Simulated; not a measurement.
SrPb3, space group Pm-3m, a comparison of functionals at one structure

Computed with the Python package of the program (0.2.0).

`srpb3.extxyz`
```text
4
Lattice="5.00482226 0.0 0.0 0.0 5.00482226 0.0 0.0 0.0 5.00482226" Properties=species:S:1:pos:R:3 pbc="T T T"
Sr    0.00000000    0.00000000    0.00000000
Pb    0.00000000    2.50241113    2.50241113
Pb    2.50241113    0.00000000    2.50241113
Pb    2.50241113    2.50241113    0.00000000
```

The script, `run_xc.py`:
```python
"""One structure of SrPb3 under several functionals."""

import argparse

import dft as az
import pandas as pd

parser = argparse.ArgumentParser(description="One structure of SrPb3 under several functionals.")
parser.add_argument("--k-spacing", type=float, default=0.29, help="k-point sampling")
parser.add_argument("--occupations", required=True, help="how the bands are filled")
parser.add_argument("--smearing-width", type=float, required=True, help="smearing width (eV)")
args = parser.parse_args()


def main() -> None:
    crystal = az.Crystal.from_extxyz("srpb3.extxyz")

    setup = (
        crystal.calculation()
        .basis(35 * az.Ry)
        .kpoints(spacing=args.k_spacing)
        .pseudopotentials("paw")
        .occupations(args.occupations, width=args.smearing_width)
    )

    rows = []
    for value in ["lda", "blyp", "pbesol"]:
        rep = setup.functional(value).run().report
        rows.append((value, rep["free_energy_ev"] / len(rep["lattice"]["sites"]), rep["n_iterations"], rep["n_kpoints"]))

    table = pd.DataFrame(rows, columns=["functional", "F/atom (eV)", "iterations", "k-points"])
    print(table.round(5).to_string(index=False))


if __name__ == "__main__":
    main()
```

`python run_xc.py --occupations cold --smearing-width 0.1` gives:
```text
functional  F/atom (eV)  iterations  k-points
       lda  -9563.21719           7        10
      blyp  -9840.43167           7        10
    pbesol  -9689.61079           6        10
```

Notes:
- BLYP can be off by several per cent in the lattices of metals, and by several GPa in the pressure at a fixed cell.
- The mesh is modest for a metal, so energies can be off by several to tens of meV an atom and pressures by half a GPa or more; differences at equal mesh fare better.
- Spin-orbit coupling, which matters for elements this heavy, is left out.
- This cell is a computed structure, which may not be the phase found in nature.
- Total energies of different functionals can't be compared; pressures, moments and gaps at this one structure can.
- Processor time in the engine: 5.4 s on 1 thread of Intel(R) Xeon(R) Processor @ 2.30GHz (shared host), peak memory 0.6 GiB.
